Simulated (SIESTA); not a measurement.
## SnPt under changes of volume

One of the cells (19.814 Å³/atom); the others are scaled copies at fixed shape and fractional positions:

```
Pt Sn
1.0
     4.10140    0.00000    0.00000
    -2.05070    3.55192    0.00000
     0.00000    0.00000    5.44050
Pt Sn
2 2
Direct
  0.00000 0.00000 0.50000
  0.00000 0.00000 0.00000
  0.66667 0.33333 0.75000
  0.33333 0.66667 0.25000
```

| Property | Result |
| --- | --- |
| Program | SIESTA 5.4.2 |
| Functional | LDA |
| Potentials or basis | PseudoDojo 0.4 standard (LDA files) |
| Basis | DZP (energy shift 0.003 Ry; two zetas on semicore shells) |
| Grid cutoff | 800 Ry |
| Energy shift | 0.003 Ry |
| k mesh | 8 × 8 × 5 |
| Occupations | fermi-dirac, width 0.05 eV |
| Spin | no spin polarisation |

```csv
volume (Å³/atom),energy over the lowest point (meV/atom),pressure (GPa)
18.625,43.04,12.0
19.022,18.90,7.6
19.418,4.97,3.8
19.814,0.00,0.4
20.210,2.88,-2.6
20.607,12.75,-5.2
21.003,?,?
```

Task: What does the run at 21.003 Å³/atom give?

Result: Energy over the lowest point 28.64 meV/atom; pressure -7.5 GPa.

Worked out: A Birch-Murnaghan fit of order 3 (a polynomial in V^(-2/3)) to the other rows has its minimum at 19.86 Å³/atom with B0 = V·E''(V) = 157 GPa and B' = 5.4 at fixed shape and positions, which overstates the stiffness. It gives 28.70 meV/atom at 21.003 Å³/atom, against the run's 28.64, and -dE/dV = -7.6 GPa, against -7.5.

Energies are extrapolated to zero smearing.

Caveats: short orbitals over semicore shells can move pressures by several GPa; the basis of atomic orbitals isn't converged, which shifts pressures, moduli and gaps.

Cost: 7 timed runs behind this (LDA single point; inputs of 4 atoms) took 2.3 to 2.6 min of wall time each (median 2.5 min), on one thread of Intel Xeon Platinum 8488C (Sapphire Rapids). Launch command of the longest: `siesta SnPt.fdf > SnPt.out 2>&1`. The hosts were shared with other jobs.
